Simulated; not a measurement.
MoPt:

```
Pt Mo
1.0
     2.82147    0.00000    0.00000
    -1.41074    2.44347    0.00000
     0.00000    0.00000    4.52709
Pt Mo
1 1
Direct
  0.33333 0.66667 0.50000
  0.66667 0.33333 0.00000
```

The cell comes from a database or a generator and needn't be the stable form of this composition.

| Property | Result |
| --- | --- |
| Program | unnamed code |
| Task | relaxation of cell and atoms |
| Functional | BLYP |
| Potentials or basis | built-in PAW |
| Cutoff | 420 eV (not typed: the program's choice for these potentials) |
| k mesh | 11 × 11 × 6 |
| Occupations | fermi-dirac, width 0.05 eV |
| Spin | no spin polarisation |

At the start: volume 15.61 Å³/atom.

How do energy, volume and symmetry change on relaxing?

It ends after 5 steps and the volume is 16.26 Å³/atom (+4.2 %); space group P-6m2 (No. 187, to 0.05 Å).

The path:
| step | energy change (eV) | largest force (eV/Å) | volume (Å³) |
| --- | --- | --- | --- |
| 1 | 0.0000 | 0.0000 | 31.21 |
| 2 | -0.0398 | 0.0000 | 32.75 |
| 3 | -0.0410 | 0.0000 | 32.54 |
| 4 | -0.0410 | 0.0000 | 32.53 |
| 5 | -0.0414 | 0.0000 | 32.53 |

Final structure:
```cif
data_structure
_symmetry_space_group_name_H-M 'P 1'
_symmetry_Int_Tables_number 1
_cell_length_a 2.8587
_cell_length_b 2.8587
_cell_length_c 4.5958
_cell_angle_alpha 90.000
_cell_angle_beta 90.000
_cell_angle_gamma 120.000
_cell_volume 32.53
loop_
_atom_site_label
_atom_site_type_symbol
_atom_site_fract_x
_atom_site_fract_y
_atom_site_fract_z
_atom_site_occupancy
Pt1 Pt 0.33333 0.66667 0.50000 1
Mo1 Mo 0.66667 0.33333 0.00000 1
```

Caveat: the plane-wave basis is chosen anew once the cell has moved, so the energies of steps on either side of that aren't comparable; the PAW data sets come from PBE, with cores solved anew for the run's functional, which leaves a small shift of forces and pressure.

Cost: the BLYP cell relaxation behind this (2 atoms in its input) took 11 s of wall time on 2 threads of Arm Neoverse V2, with a peak memory of 0.35 GiB. The command was `dft run input.yaml --threads 2 --pin off --max-ram 5632MiB --backend cpu --events-out ev --progress --plain --runs-dir out`. The host was shared, so the time is rough. The program was a development build.
